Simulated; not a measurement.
# HBr under strain

Method: DFT PBE+D3(BJ), scalar-relativistic, plane waves, PAW. (420 eV cutoff, 12×12×10 k-mesh, Gaussian smearing of 0.10 eV, no spin polarisation)

Starting point, cell and atoms relaxed:

```xyz
4
Lattice="2.4066 2.4066 0.0000 -2.4066 2.4066 0.0000 0.0000 0.0000 4.8132" Properties=species:S:1:pos:R:3 pbc="T T T"
H     0.0000    0.0000    0.0000
H     0.0000    2.4066    2.4066
Br    0.0000    2.4066    0.0000
Br    0.0000    0.0000    2.4066
```

Deformation: shear that moves c along a by the strain times its height over the a-b plane, the cell held and the atoms relaxed, all within the symmetry that the strain leaves. Energies are extrapolated to zero smearing.

| strain (%) | ΔE (meV/atom) | a (Å) | b (Å) | c (Å) |
| --- | --- | --- | --- | --- |
| +0.0 | 0.0 | 3.403 | 3.403 | 4.813 |
| +2.0 | 0.4 | 3.403 | 3.403 | 4.814 |
| +4.0 | 1.7 | 3.403 | 3.403 | 4.817 |
| +6.0 | 3.9 | 3.403 | 3.403 | 4.822 |
| +8.0 | 7.4 | 3.403 | 3.403 | 4.829 |
| +12.0 | 18.2 | 3.403 | 3.403 | 4.848 |

(1) Does one stiffness describe the whole range?

Answers

(1) No: the innermost pair of points gives (1/V) d²E/dε² = 25 GPa and a cubic fit over all points 20 GPa, so terms beyond the third order count over this range.

Run times: 5 of the runs behind this (PBE+D3(BJ) single point; inputs of 4 atoms) took 2.2 to 8.9 s of wall time each (median 8.8 s), on one thread (processor not recorded). The program was a development build.
